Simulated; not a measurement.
# PtS2: the effect of functional

PtS2:

```
CELL_PARAMETERS angstrom
3.54320 0.00000 0.00000
-1.77160 3.06850 0.00000
0.00000 0.00000 5.03880
ATOMIC_POSITIONS crystal
Pt 0.00000 0.00000 0.00000
S 0.66667 0.33333 0.77300
S 0.33333 0.66667 0.22700
```

Alike in all runs:

```yaml
Program: an electronic-structure code
Task: band structure
Potentials_or_basis: all-electron LAPW, scalar-relativistic
Basis_error_allowed: 0.002 eV/atom
k_mesh: 9 × 9 × 5
Occupations: fermi-dirac, width 0.05 eV
Spin: no spin polarisation
```

| functional | cutoff | gap on the mesh (eV) | pressure (GPa) | largest force (eV/Å) |
| --- | --- | --- | --- | --- |
| PBE | 274 eV (chosen from the basis error) | 1.03 | 11.6 | 1.26 |
| LDA | 275 eV (chosen from the basis error) | 0.91 | 3.6 | 0.81 |
| PBEsol | 274 eV (chosen from the basis error) | ? | ? | ? |
| r2SCAN | 274 eV (chosen from the basis error) | 1.20 | 9.3 | 1.22 |

What does the run with functional PBEsol give?

gap on the mesh 0.96 eV; pressure 6.4 GPa; largest force 0.95 eV/Å.

Caveats: spin-orbit coupling is left out, which moves the levels of the heavy elements; forces of over 1 eV/Å show positions far from the minimum, so gaps and moduli don't describe the material at rest (some runs).

Wall time of the runs with 3 atoms in the input: LDA band structure, 27 s; PBEsol band structure, 28 s; PBE band structure, 28 s; r2SCAN band structure, 32 s. They ran on 2 threads of Arm Neoverse V1. This isn't a like-for-like benchmark. The hosts were shared, and the program was a development build.
